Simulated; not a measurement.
## Li7NbO6: do energies and stresses tell the same story?

Theory: DFT PBEsol, scalar-relativistic, plane waves, PAW.

Cutoff 420 eV; k points 6×6×6 on the computed 14-atom cell (Γ-centred); Gaussian smearing, width 0.02 eV; no spin polarisation.

Relaxed cell: R3, a = 5.521 Å, b = 5.521 Å, c = 14.536 Å, α = 90.00°, β = 90.00°, γ = 120.00°, 14 atoms in the primitive cell. Whether it is the stable form of this composition wasn't checked.

Energies at zero smearing and pressures from the stress tensor, at volumes with shape and atoms relaxed:
```tsv
V (Å³/atom)	E − E(first) (meV/atom)	P (GPa)
8.040	0.00	16.42
8.314	-23.60	11.28
8.588	-39.04	6.90
8.862	-47.56	3.16
9.136	-50.17	-0.01
9.410	-47.78	-2.71
9.684	-41.17	-4.98
10.050	-26.88	-7.42
```

**Question.** Check P = −dE/dV between neighbouring volumes, and get the bulk modulus from the pressures alone.

**Answer.** With 1 eV/Å³ = 160.2 GPa:
```tsv
middle V (Å³/atom)	−ΔE/ΔV (GPa)	mean P (GPa)
8.177	13.794	13.851
8.451	9.026	9.090
8.725	4.985	5.031
8.999	1.523	1.574
9.273	-1.398	-1.363
9.547	-3.864	-3.847
9.867	-6.263	-6.204
```

The two differ by 0.06 GPa at most. The mean of two end pressures misses the average over a step by about ΔV² P″/12, up to 0.07 GPa here; with that taken off 0.02 GPa remains. Around V = 9.136 Å³/atom, the two neighbours give B = −V ΔP/ΔV = 9.136 × 5.87 / 0.548 = 97.9 GPa, against B0 = 97.0 GPa from the Birch–Murnaghan fit of the energies.

Cost: 9 runs of about 40 core-minutes in all, on AMD EPYC 7R43 (Zen 3) (shared hosts).

Energies and stresses describe the same equation of state. The mean pressure lies above the energy slope in every interval, as expected for a convex P(V) curve whose end points are averaged, so the offset is mostly numerical rather than physical. The small remainder leaves little room for a sizeable Pulay stress. The gap between 97.9 and 97.0 GPa probably has a similar origin, since a central difference across a curve that steepens on compression slightly overestimates the local stiffness.

That steepening reflects the short-range repulsion between closed-shell ions, which grows faster than the electrostatic attraction as they approach. In a lithium-rich oxide of d⁰ Nb(V), the strongly polar-covalent Nb–O bonds should resist compression more than the weaker, largely ionic Li–O contacts, which suggests that the latter take up most of the volume change; bond lengths along the curve would be needed to confirm this. The agreement establishes internal consistency, not the accuracy of the functional, whose error enters energy and stress alike.
